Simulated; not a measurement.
**Which way does CsCl + AgI ⇌ CsI + AgCl run?**

Plane-wave DFT with scalar-relativistic PAW potentials, cutoff 420 eV, Γ-centred meshes chosen by cell and gap, Gaussian smearing with energies taken to zero width. Every cell was relaxed (cell and atoms) in a run of its own, within the symmetry of its start. Functional: PBEsol.

Total energies hold large constants for each element; a whole number of eV per atom of each element is taken off below, which cancels in a balanced reaction.

```csv
compound,lowest structure computed,structures tried,V (Å³/atom),gap on mesh (eV),"E (eV per formula unit, common shift removed)"
CsCl,Fm-3m,2,41.03,4.89,-3.5473
AgI,F-43m,2,33.54,1.20,-0.9199
CsI,Pm-3m,2,45.66,3.85,-3.1728
AgCl,Fm-3m,2,20.22,0.72,-0.8051
```

Question: Work out the reaction energy at 0 K.

Answer: ΔE = E(CsI) + E(AgCl) − E(CsCl) − E(AgI) = 0.489 eV, or 47 kJ per mole of reaction (122 meV/atom). The left side is lower: Cs takes Cl and Ag takes I. Pauling's electronegativities (Cs 0.79, Ag 1.93; Cl 3.16, I 2.66) would pair Cs with Cl, the most ionic bond; the result follows that. All four are computed as solids; where they are solids at ordinary conditions entropy changes little. A lower structure that wasn't tried would shift the value, and mixed crystals may lie lower than either side. This functional puts CsCl lowest in Fm-3m, which isn't its usual phase at room temperature.

Spin-orbit coupling is left out, which matters for the bands of heavy elements.

Cost: 4 timed runs behind this (PBEsol cell relaxation; inputs of 2 atoms) took 2.8 to 10 s of wall time each, on 1 to 4 threads of various Arm Neoverse and Intel Xeon processors (where recorded). Launch command of the longest: `dft run input.yaml --threads 1 --pin off --max-ram 1228MiB --backend cpu --events-out ev --progress --plain --runs-dir out`. Some hosts were shared with other jobs. The program was a development build.
